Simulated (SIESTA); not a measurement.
Nb2O5:

```
Nb O
1.0
     3.09110   -2.62631    0.00000
     3.09110    2.62631    0.00000
    -2.80016    0.00000    5.13074
Nb O
2 5
Direct
  0.15030 0.22909 0.29506
  0.77091 0.84970 0.70494
  0.36268 0.79107 0.35373
  0.76211 0.88408 0.03605
  0.11592 0.23789 0.96395
  0.20893 0.63732 0.64627
  0.71714 0.28286 0.50000
```

The cell comes from a database or a generator and needn't be the stable form of this composition.

| Quantity | Value |
| --- | --- |
| Program | SIESTA 5.4.2 |
| Task | single point |
| Functional | PBE |
| Potentials or basis | PseudoDojo 0.4 standard (PBE files) |
| Basis | DZP (energy shift 0.003 Ry; two zetas on semicore shells) |
| Grid cutoff | 800 Ry |
| Energy shift | 0.003 Ry |
| k mesh | 7 × 7 × 5 |
| Occupations | fermi-dirac, width 0.05 eV |
| Spin | no spin polarisation |

On this cell: pressure 0.9 GPa; largest force 0.243 eV/Å; band gap on the k mesh 1.82 eV, indirect (least direct gap 2.26 eV).

The same run follows on a disturbed copy (atoms moved at random, drawn with an rms of 0.05 Å):

```
CELL_PARAMETERS angstrom
3.09110 -2.62631 0.00000
3.09110 2.62631 0.00000
-2.80016 0.00000 5.13074
ATOMIC_POSITIONS crystal
Nb 0.14808 0.22711 0.30113
Nb 0.78005 0.84879 0.71311
O 0.36001 0.80000 0.34246
O 0.76480 0.89422 0.04044
O 0.11235 0.23394 0.96140
O 0.20722 0.63827 0.65076
O 0.72255 0.29593 0.50544
```

Problem. What does the disturbed cell give?

Solution. The energy moves by +23.4 meV/atom; pressure 4.0 GPa; largest force 1.582 eV/Å; band gap on the k mesh 1.80 eV, indirect (least direct gap 2.32 eV).

Forces on the atoms (eV/Å):
```
Nb   0.727  0.848 -0.307
Nb  -0.160  1.274 -0.785
O   -0.605 -1.116  0.944
O   -1.134  0.113  0.080
O    0.481 -0.020  0.506
O    1.053 -0.988 -0.128
O   -0.361 -0.111 -0.311
```

Stress tensor (GPa, compression positive):
```
 5.95  0.26  2.72
 0.26  4.62 -0.24
 2.72 -0.24  1.32
```

Caveats: an odd mesh through Γ misses points on the zone boundary, where band edges often lie; the basis of atomic orbitals isn't converged, which shifts pressures, moduli and gaps.

Of two timed runs behind this (PBE single point; inputs of 7 atoms), the shorter took 4.9 min of wall time and the longer 5.2 min, on one thread of AMD EPYC 7R43 (Zen 3). Launch command: `siesta Nb2O5.fdf > Nb2O5.out 2>&1`. The hosts were shared with other jobs, which can slow a run.
